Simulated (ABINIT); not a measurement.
## Ga2O3: single point with PBE

The system is Ga2O3.

```
Ga O
1.0
     2.31792    1.25813    4.47427
    -2.55099    1.42870    4.54915
     0.03118   -3.00436    4.61371
Ga O
4 6
Direct
  0.35532 0.35765 0.35486
  0.14258 0.14427 0.14809
  0.64685 0.64193 0.64522
  0.85929 0.85231 0.85450
  0.55159 0.94818 0.25058
  0.24989 0.55250 0.94857
  0.94469 0.25449 0.54970
  0.44761 0.05485 0.74695
  0.74922 0.44350 0.05594
  0.05295 0.75033 0.44558
```

* Program: ABINIT 10.8.3 (patched build)
* Task: single point
* Functional: PBE
* Potentials or basis: JTH PAW PBE v2.0
* Cutoff: 626 eV
* k mesh: 7 × 7 × 6
* Occupations: fermi-dirac, width 0.05 eV
* Spin: no spin polarisation
* Fine-grid cutoff: 1224.51 eV

| Quantity | Value |
| --- | --- |
| Pressure | 12.7 GPa |
| Largest force | 1.008 eV/Å |
| Band gap on the k mesh | 2.66 eV, indirect (least direct gap 2.84 eV) |

Forces in eV/Å, atoms in the order of the input:
```
Ga   0.540 -0.782 -0.335
Ga   0.225  0.029  0.082
Ga  -0.797  0.546  0.169
Ga  -0.424  0.187 -0.104
O    0.324  0.124  0.009
O   -0.061 -0.219 -0.156
O    0.188 -0.263 -0.201
O   -0.149 -0.323  0.002
O    0.050  0.763  0.287
O    0.104 -0.063  0.246
```

Stress tensor (GPa, compression positive):
```
20.18  9.97  3.86
 9.97 10.85  5.87
 3.86  5.87  6.96
```

Levels at points of the mesh, in eV from the valence-band top:
| k point | band 41 | band 42 | band 43 | band 44 | band 45 | band 46 | band 47 | band 48 |
| --- | --- | --- | --- | --- | --- | --- | --- | --- |
| (0.00, 0.00, 0.00) | -0.57 | -0.53 | -0.24 | -0.18 | 2.66 | 6.48 | 6.71 | 8.89 |
| (0.00, 0.00, 0.50) | -1.29 | -1.15 | -0.35 | -0.21 | 6.11 | 6.40 | 6.50 | 6.66 |

Run time: 11 min on 4 MPI ranks on Arm Neoverse V1, on a shared host, peak memory 1.2 GiB a rank.

Caveat: an odd mesh through Γ misses points on the zone boundary, where band edges often lie; forces of over 1 eV/Å show positions far from the minimum, so gaps and moduli don't describe the material at rest; the atomic spheres overlap.
